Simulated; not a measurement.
**Si2W: Re on a W site**

What does a Re on a W site cost in Si2W, and how do its neighbours move? It is set in a cell of 15 host atoms.

Computed with an electronic-structure code (DFT PBE, scalar-relativistic, plane waves, PAW, unless a step's input says otherwise).

1 further run of the same task is left out (set aside as unsound or not needed).

## Step 1: The starting structure

It takes space group I4/mmm (No. 139, tetragonal). The conventional cell has a = 3.229 Å, b = 3.229 Å, c = 7.867 Å, α = 90.00°, β = 90.00°, γ = 90.00°. Si (site symmetry 4mm) is surrounded by 5 Si at 2.60 to 2.64 Å and 5 W at 2.63 Å. W (site symmetry 4/mmm) is surrounded by 10 Si at 2.63 Å.

Coordinates:

```cif
data_structure
_symmetry_space_group_name_H-M 'I4/mmm'
_symmetry_Int_Tables_number 139
_cell_length_a 3.2290
_cell_length_b 3.2290
_cell_length_c 7.8668
_cell_angle_alpha 90.000
_cell_angle_beta 90.000
_cell_angle_gamma 90.000
_cell_volume 82.02
loop_
_atom_site_label
_atom_site_type_symbol
_atom_site_symmetry_multiplicity
_atom_site_Wyckoff_symbol
_atom_site_fract_x
_atom_site_fract_y
_atom_site_fract_z
_atom_site_occupancy
Si1 Si 4 e 0.00000 0.00000 0.33457 1
W1 W 2 a 0.00000 0.00000 0.00000 1
```

It is the result of an earlier relaxation at this level (volume 13.67 Å³/atom; gap on the mesh: none (metal)).

## Step 2: The perfect supercell

input.yaml

```yaml
crystal:
  lattice:
    - [-4.8434929727, -1.6144976576, -3.9334139115]
    - [1.6144976576, -4.8434929727, 3.9334139115]
    - [-1.6144976576, 4.8434929727, 3.9334139115]
  atoms:
    - { symbol: Si, position: [0.4, 0.1345744056, 0.9345744056] }
    - { symbol: Si, position: [0.2, 0.7345744056, 0.1345744056] }
    - { symbol: Si, position: [0.0, 0.3345744056, 0.3345744056] }
    - { symbol: Si, position: [0.6, 0.5345744056, 0.7345744056] }
    - { symbol: Si, position: [0.8, 0.9345744056, 0.5345744056] }
    - { symbol: Si, position: [0.8, 0.2654255944, 0.8654255944] }
    - { symbol: Si, position: [0.6, 0.8654255944, 0.0654255944] }
    - { symbol: Si, position: [0.4, 0.4654255944, 0.2654255944] }
    - { symbol: Si, position: [0.0, 0.6654255944, 0.6654255944] }
    - { symbol: Si, position: [0.2, 0.0654255944, 0.4654255944] }
    - { symbol: W, position: [0.8, 0.6, 0.2] }
    - { symbol: W, position: [0.6, 0.2, 0.4] }
    - { symbol: W, position: [0.4, 0.8, 0.6] }
    - { symbol: W, position: [1.0, 0.0, 0.0] }
    - { symbol: W, position: [0.2, 0.4, 0.8] }
basis:
  ecutwfc: 420
  xc_grid: 2
kpoints:
  mp_grid: { grid: [5, 5, 5], shift: [0.0, 0.0, 0.0] }
hamiltonian:
  xc: pbe
scf:
  occupations: { method: gaussian, width: 0.1 }
output:
  forces: true
  stress: true
  eigenvalues: true
```

The run is started by

```console
$ dft run input.yaml --threads 4 --pin off --max-ram 10240MiB --backend cpu --events-out ev --progress --plain --runs-dir out
```

The program printed (excerpt; [...] marks lines left out):

```text
Warning: RAYON_NUM_THREADS=4 ignored (pool sized by the plan → 4); use --threads N
[...]
Pseudopotentials: kind: paw
Pseudopotential: Si, paw, valence charge 4, recommended cutoff 420 eV (normal), Si.paw
Pseudopotential: W, paw, valence charge 14, recommended cutoff 420 eV (normal), W.paw
Functional definition: PBE
[...]
Crystal: 15 atoms, lattice volume = 205.057 Å³
Basis set: ecut = 420 eV, 3965 PW (Γ), exchange–correlation on 90×90×90 points (8 copies of the dense FFT grid, shifted against one another)
Bands: 70, of which v1, the nominal top of the filled ones, is band 55 counted from 1 (54 counted from 0)
Symmetry: 40 space group operations
Space group: I4/mmm (ITA 139), of the structure as read, at distance tolerance 5.9e-5 Å
k-points: 21 of 125
[...]
SCF iter   1: F=—  HF=-58287.295333 eV  |F-HF|=—  |Δ(HF+E_count)|=         —  Δρ=3.17e-3  dr2=8.30e-3  ethr=1.77e-3  ⟨swp⟩=6.9  Hψ=6519  notcnv=0
[...]
SCF iter   6: F=-58287.296941 eV  HF=-58287.296941 eV  |F-HF|=9.66e-9  |Δ(HF+E_count)|=   5.58e-9  Δρ=1.98e-6  dr2=1.31e-8  ethr=9.09e-11  ⟨swp⟩=8.1  Hψ=5434  notcnv=0
[...]
SCF converged after 6 iterations
Free energy (F): -58287.296941 eV
[...]
E sigma→0 (E₀):  -58287.292329 eV
Entropy (-TS):   -0.009224 eV (-0.615 meV/atom)
Fermi energy:    16.530969 eV
[...]
--- Forces (eV/Å), atoms counted from 1 ---
  atom   1  Si    -0.00000000     0.00000000     0.02204597
  atom   2  Si    -0.00000000     0.00000000     0.02204597
  atom   3  Si    -0.00000000     0.00000000     0.02204597
  atom   4  Si    -0.00000000     0.00000000     0.02204597
  atom   5  Si    -0.00000000     0.00000000     0.02204597
  atom   6  Si     0.00000000    -0.00000000    -0.02204597
  atom   7  Si     0.00000000    -0.00000000    -0.02204597
  atom   8  Si     0.00000000    -0.00000000    -0.02204597
[...]
--- Stress (GPa, compression-positive) ---
        0.113029      -0.000000      -0.000000
        0.000000       0.113029      -0.000000
       -0.000000      -0.000000      -0.119827
  P = ⅓ Tr σ = 0.0354 GPa (0.354 kbar)
--- Band table (eV; the first three rows and the last of 21) ---
[...]
```

It took 2.4 s on 4 threads of Oxide Virtual Turin-like (Zen 5), shared host; peak memory 0.83 GiB.

The supercell's rows, in vectors of the relaxed cell: -1 -2 -2; -1 1 -1; 2 0 1.

## Step 3: Making the defect

The atom at (0.800, 0.600, 0.200) of the supercell is replaced. The other atoms start on their ideal sites. Its neighbours are 10 Si at 2.63 Å.

## Step 4: Relaxing the defect

input.yaml, as its differences from that of step 2:

```diff
@@ -16,3 +16,3 @@
     - { symbol: Si, position: [0.2, 0.0654255944, 0.4654255944] }
-    - { symbol: W, position: [0.8, 0.6, 0.2] }
+    - { symbol: Re, position: [0.8, 0.6, 0.2] }
     - { symbol: W, position: [0.6, 0.2, 0.4] }
@@ -32,3 +32,11 @@
   forces: true
-  stress: true
+  stress: false
   eigenvalues: true
+  write_density: true
+  write_potential: true
+  elf: true
+  volumetric_format: npy
+relax:
+  adjacent_minimum: "off"
+  f_tol: 0.025
+  max_steps: 45
```

The run is started by

```console
$ dft run input.yaml --threads 4 --pin off --max-ram 10240MiB --backend cpu --events-out ev --progress --plain --runs-dir out
```

The program printed (excerpt; [...] marks lines left out):

```text
Warning: RAYON_NUM_THREADS=4 ignored (pool sized by the plan → 4); use --threads N
[...]
[... 2 set-up lines as earlier in the session ...]
Pseudopotential: Re, paw, valence charge 15, recommended cutoff 420 eV (normal), Re.paw
[... 2 set-up lines as earlier in the session ...]
[...]
Crystal: 15 atoms, lattice volume = 205.057 Å³
Basis set: ecut = 420 eV, 3965 PW (Γ), exchange–correlation on 90×90×90 points (8 copies of the dense FFT grid, shifted against one another)
Bands: 71, of which v1, the nominal top of the filled ones, is band 56 counted from 1 (55 counted from 0)
Symmetry: 8 space group operations
Space group: I4/m (ITA 87), of the structure as read, at distance tolerance 5.9e-5 Å
k-points: 21 of 125
[...]
SCF iter   1: F=—  HF=-58770.334506 eV  |F-HF|=—  |Δ(HF+E_count)|=         —  Δρ=2.87e-3  dr2=8.33e-3  ethr=1.77e-3  ⟨swp⟩=6.8  Hψ=6234  notcnv=0
[...]
relax step   1: F+E_penalty+E_count = -58770.33816855 eV  Δ(F+E_penalty+E_count) = +0.000e0 eV  max|allowed force component| = 1.511e-1 eV/Å  Δτ_max = 0.0000 Å  (6 SCF iters, dr2 threshold 1.56e-5 eV, accepted)
[...]
relax step   2: F+E_penalty+E_count = -58770.33995048 eV  Δ(F+E_penalty+E_count) = -1.782e-3 eV  max|allowed force component| = 1.457e-1 eV/Å  Δτ_max = 0.0169 Å  (6 SCF iters, dr2 threshold 1.43e-6 eV, accepted)
[...]
relax step   3: F+E_penalty+E_count = -58770.34261619 eV  Δ(F+E_penalty+E_count) = -2.666e-3 eV  max|allowed force component| = 1.458e-2 eV/Å  Δτ_max = 0.0075 Å  (6 SCF iters, dr2 threshold 1.33e-6 eV, accepted)
[...]
SCF iter   6: F=-58770.342616 eV  HF=-58770.342616 eV  |F-HF|=0.00e0  |Δ(HF+E_count)|=  2.18e-11  Δρ=1.77e-8  dr2=3.66e-13  ethr=1.00e-12  ⟨swp⟩=1.0  Hψ=1324  notcnv=0
```

## Step 5: The output, continued: Re on a W site (a), charge +0, atoms relaxed at the host's cell

The log, continued:

```text
SCF iter   7: F=-58770.342616 eV  HF=-58770.342616 eV  |F-HF|=1.46e-11  |Δ(HF+E_count)|=    0.00e0  Δρ=1.26e-8  dr2=1.53e-13  ethr=1.00e-12  ⟨swp⟩=3.0  Hψ=4325  notcnv=0
SCF 4 converged in 7 iterations: F = -58770.342616 eV  dr2 = 1.53e-13
relax step   4: F+E_penalty+E_count = -58770.34261619 eV  Δ(F+E_penalty+E_count) = -1.455e-11 eV  max|allowed force component| = 1.459e-2 eV/Å  Δτ_max = 0.0000 Å  (7 SCF iters, accepted)
SCF converged after 7 iterations
Free energy (F): -58770.342616 eV
Harris-Foulkes:  -58770.342616 eV  (|F-HF|=1.46e-11)
Internal energy: -58770.324301 eV  (E = F + TS)
E sigma→0 (E₀):  -58770.333458 eV
Entropy (-TS):   -0.018315 eV (-1.221 meV/atom)
Fermi energy:    16.780277 eV
--- Per-component energies (eV) ---
  E_band       = -451.242472
  E_kinetic    = 2787.573439
  E_local      = -5093.277268  (includes V_loc(G=0)·N_el)
  E_nonlocal   = 300.993885
  E_hartree    = 1988.426944
  E_xc         = -2043.016750
  E_vxc        = -1753.541293  (∫ρ·V_xc dr)
  E_paw        = -48037.281529  (= ΣΔE_a)
  E_vpaw       = -669.844795  (= ΣTr[D̂ρ^β])
  E_aug_tail   = -0.000350  (compensation charges beyond the density's cutoff)
  E_ewald      = -8673.742671
  E_smearing   = -0.018315  (= −TS)
  E_closure    = -0.000000  (closes the sum)
  Σ components = -58770.342616   (vs F -58770.342616, Δ=0.00e0)
--- Forces (eV/Å), atoms counted from 1 ---
  atom   1  Si     0.00138602    -0.00766055    -0.01193487
  atom   2  Si    -0.00138602     0.00766055    -0.01193487
  atom   3  Si     0.00766055     0.00138602    -0.01193487
  atom   4  Si    -0.00766055    -0.00138602    -0.01193487
  atom   5  Si    -0.00000000     0.00000000    -0.01458599
  atom   6  Si     0.00000000    -0.00000000     0.01458599
  atom   7  Si    -0.00766055    -0.00138602     0.01193487
  atom   8  Si     0.00138602    -0.00766055     0.01193487
  atom   9  Si     0.00766055     0.00138602     0.01193487
  atom  10  Si    -0.00138602     0.00766055     0.01193487
  atom  11  Re     0.00000000     0.00000000    -0.00000000
  atom  12  W      0.00453821    -0.00089562     0.00000000
  atom  13  W      0.00089562     0.00453821    -0.00000000
  atom  14  W     -0.00453821     0.00089562    -0.00000000
  atom  15  W     -0.00089562    -0.00453821     0.00000000
  max |Σ_I F_I| component: 5.20e-18 eV/Å
--- Band table (eV; the first three rows and the last of 21) ---
  k-point 0: bands = ["-63.6925", "-57.2999", "-57.2931", "-57.2931", "-57.2928", "-25.6643", "-25.6643", "-25.5924", "-21.7423", "-21.7399", "-21.6970", "-21.6970", "-21.6254", "-21.6230", "-21.5920", "-21.5805", "-21.5805", "-21.5775", "-21.5775", "-21.5767", "2.5071", "6.7864", "6.8361", "6.8361", "6.8495", "7.3413", "7.3413", "7.3524", "7.3898", "9.2575", "9.3830", "9.3989", "9.3989", "9.6969", "12.6796", "12.7075", "12.7776", "12.8255", "12.8255", "13.0528", "13.3534", "13.4324", "13.4324", "13.4618", "13.6399", "13.6399", "13.7894", "13.7894", "13.9251", "13.9254", "14.9760", "14.9760", "15.1701", "15.2033", "16.7974", "17.2684", "17.7773", "17.8205", "17.8205", "18.3471", "18.3471", "18.3870", "18.4325", "18.5113", "18.8035", "19.0468", "19.0468", "19.0953", "19.4637", "19.5189", "19.5189"]
  k-point 1: bands = ["-63.6925", "-57.2996", "-57.2946", "-57.2931", "-57.2917", "-25.6643", "-25.6643", "-25.5924", "-21.7431", "-21.7377", "-21.6981", "-21.6938", "-21.6300", "-21.6258", "-21.5925", "-21.5825", "-21.5802", "-21.5770", "-21.5768", "-21.5719", "2.7456", "5.7501", "6.6185", "6.6488", "6.8208", "7.0451", "7.5582", "7.6426", "7.7481", "9.3304", "9.4860", "9.8236", "9.9746", "10.3332", "11.7015", "12.5658", "12.6226", "12.6916", "12.7943", "13.0263", "13.1209", "13.4039", "13.4804", "13.5181", "13.7559", "13.8191", "13.9199", "13.9723", "14.0656", "14.1810", "14.2724", "14.6810", "15.4477", "15.4844", "16.3185", "17.0648", "17.2885", "17.5219", "17.7157", "18.1903", "18.2527", "18.2757", "18.5542", "18.6400", "19.0143", "19.2382", "19.3804", "19.5254", "19.5367", "19.6461", "20.0092"]
  k-point 2: bands = ["-63.6925", "-57.2988", "-57.2961", "-57.2931", "-57.2910", "-25.6643", "-25.6643", "-25.5924", "-21.7456", "-21.7332", "-21.6979", "-21.6886", "-21.6401", "-21.6288", "-21.5934", "-21.5857", "-21.5797", "-21.5757", "-21.5720", "-21.5690", "3.4364", "4.4981", "6.3878", "6.4447", "6.5027", "6.6981", "7.9996", "8.1142", "8.2304", "8.6164", "10.3984", "10.4507", "10.5617", "11.0302", "11.8627", "11.9452", "12.1152", "12.3456", "12.7778", "12.9473", "13.0884", "13.2155", "13.5277", "13.6188", "13.7489", "13.7936", "13.8570", "13.9267", "13.9401", "14.1606", "14.2527", "14.3051", "15.0096", "15.5001", "15.8138", "16.8313", "17.1146", "17.5054", "17.9518", "18.0258", "18.5118", "18.6486", "18.8299", "18.9955", "19.0740", "19.5431", "19.5620", "19.9987", "20.1452", "20.2121", "20.3859"]
  k-point 20: bands = ["-63.6925", "-57.2998", "-57.2931", "-57.2931", "-57.2929", "-25.6643", "-25.6643", "-25.5924", "-21.7420", "-21.7400", "-21.6969", "-21.6969", "-21.6249", "-21.6230", "-21.6028", "-21.5812", "-21.5812", "-21.5738", "-21.5738", "-21.5733", "4.1674", "5.4296", "5.4587", "5.4587", "5.4875", "6.2204", "8.5936", "8.5936", "8.6272", "8.6325", "10.5453", "10.6096", "10.6309", "10.6309", "12.1206", "12.1557", "12.1889", "12.1889", "12.6778", "13.1979", "13.3063", "13.3063", "13.3990", "13.7654", "13.8136", "13.8922", "13.8922", "13.9617", "14.1108", "14.1526", "14.1622", "14.1622", "14.9804", "14.9804", "16.5485", "16.5485", "16.9834", "18.2971", "18.4632", "18.4632", "18.6239", "18.8018", "18.9972", "19.2115", "19.2115", "19.2675", "19.3572", "19.4116", "19.4116", "19.4909", "20.7950"]
--- Relaxed structure (4 steps of the walk, 4 accepted, 0 SCFs on fresh bases) ---
  F+E_penalty+E_count = -58770.34261619 eV   max|allowed force component| = 1.459e-2 eV/Å
  atoms:
    - { symbol: Si, position: [0.39966426163362234, 0.1339575167308212, 0.9341827493370295] }
    - { symbol: Si, position: [0.20033573836637766, 0.7345184877034072, 0.13429325509719883] }
    - { symbol: Si, position: [0.00022523260620843904, 0.3341827493370295, 0.3345184877034072] }
    - { symbol: Si, position: [0.5997747673937917, 0.5342932550971988, 0.7339575167308212] }
    - { symbol: Si, position: [0.8, 0.9341133828757631, 0.5341133828757632] }
    - { symbol: Si, position: [0.8, 0.265886617124237, 0.865886617124237] }
    - { symbol: Si, position: [0.5997747673937915, 0.8658172506629704, 0.06548151229659283] }
    - { symbol: Si, position: [0.3996642616336223, 0.4654815122965928, 0.2657067449028012] }
    - { symbol: Si, position: [0.00022523260620843882, 0.6657067449028014, 0.6660424832691791] }
    - { symbol: Si, position: [0.20033573836637775, 0.06604248326917891, 0.4658172506629704] }
    - { symbol: Re, position: [0.8000000000000002, 0.6, 0.20000000000000007] }
    - { symbol: W, position: [0.6017913258977289, 0.20119416670978324, 0.40059715918794564] }
    - { symbol: W, position: [0.39940299247816236, 0.8005971591879457, 0.5988058332902169] }
    - { symbol: W, position: [0.9982086741022713, -0.0011941667097832287, -0.0005971591879454508] }
    - { symbol: W, position: [0.2005970075218378, 0.39940284081205457, 0.8011941667097834] }
```

Run time: 15 s. Hardware: 4 threads of Oxide Virtual Turin-like (Zen 5), shared host; peak memory 0.88 GiB.

Step by step:

```
step  energy from step 1 (eV/cell)  largest force component (eV/Å)
   1                        0.0000                          0.1511
   2                       -0.0018                          0.1457
   3                       -0.0044                          0.0146
   4                       -0.0044                          0.0146
```

Step 1 is the start. Step 4 solves the same geometry again.

The largest move, 0.01 Å, is shared by several atoms, W15 among them.

The maps below use the cell's axes, with the origin moved to put the defect at the centre.

Density in a lattice plane of the grid's cell (edges 6.44 and 6.44 Å, at 0.497 of the third edge), which holds Si and Re.

Ten even steps from ' ' (0.08 e/Å³) to '@' (6.82 e/Å³):
```
                                                
                                                
                                                
                                                
                                                
                                                
                        ......                  
                    ..::==++==::                
                  ..--##@@@@##--..              
                  ::++@@@@@@##--                
                  ::++%%@@%%==..                
                  ..::====--..                  
                    ......                      
                                                
                                                
                                                
                                                
                                                
                                                
                                                
```
Columns run along the first of these edges and rows up along the second, over one cell in 24 and 20 even steps from the bottom left corner. Atoms in the plane (fractional): Si at (0.84, 0.84), Si at (0.17, 0.17), Re at (0.51, 0.50).

ELF in the same plane.

Ten even steps from ' ' (0.17) to '@' (0.75):
```
++==++++==--::::--++##%%##++--::::++##%%##++====
##++==::..    ..==##%%%%**==::::--****==::....++
%%**--        ::==##%%%%++--::--++**--..--::::**
%%++..    ....::==**####**====++##%%++::::..==%%
**--..  ........--++****++====++%%@@%%++--==####
--::::::----::::--====--::::::--**@@@@%%##**++==
::==++******++====--....::--::..::++####++--::::
==**##%%%%##**++--....++%%%%##--..--====--::::--
**##%%%%####**++::::**@@####@@**::::====------++
####**++++++++--..==%%%%--**@@**..::++++++++**##
**++==----====--..==%%%%%%@@##--..==**####%%%%##
++--::::--==++==..::++##%%**::..::==**##%%%%%%**
--::::--++**%%##==::::::::....::======++****++==
::==++****##@@@@%%++--::::--======::::::--::::::
++####++::--**@@@@**====++******==::......    ::
##%%**::::::--**%%++====++**####++::....    ..--
%%##--..--..::++**--::--==##%%%%**::..      ::++
****--..::==****==::::--++##%%%%++::    ..::--++
==++==++##%%%%**--::--++**####**==::::--==++++==
====++##%%%%**--::--++**####++==::--++##%%%%**++
```
Columns run along the first of these edges and rows up along the second, over one cell in 24 and 20 even steps from the bottom left corner. Atoms in the plane (fractional): Si at (0.84, 0.84), Si at (0.17, 0.17), Re at (0.51, 0.50).

Both are smooth fields of the valence electrons: close to the nuclei they are not physical.

The highest ELF values outside the cores: 0.78 on the Si–W line, 0.8 Å from Si; 0.77 on the Si–Re line, 1.0 Å from Si; 0.70 beside Si, off the lines to its neighbours, 0.9 Å from Si.

## Step 6: Energies of the defect

| charge | E(defect cell) - E(host) (eV) | formation energy (eV) | moment over the host's (μB) | largest move (Å) | neighbours |
| --- | --- | --- | --- | --- | --- |
| 0 | -483.041 | 0.21 | 0.00 | 0.01 | 10 Si at 2.63 Å |

Atoms are taken from and returned to the elements' standard states: W -10384.825 eV, Re -10868.076 eV an atom at this level.

## Step 7: Outcome

```
                                                  quantity            value
                                 formation energy, neutral          0.21 eV
nearest atoms after relaxation, one image of each, neutral  10 Si at 2.63 Å
```

**Reading.** The neutral defect costs 0.21 eV against the elements. Spin polarisation was off in the neutral run, so a moment could not show there. With 15 host sites the defect feels its images, so energies are good to tenths of an eV at best. A distortion of lower symmetry was not tried. Spin-orbit coupling is left out for Re, W.
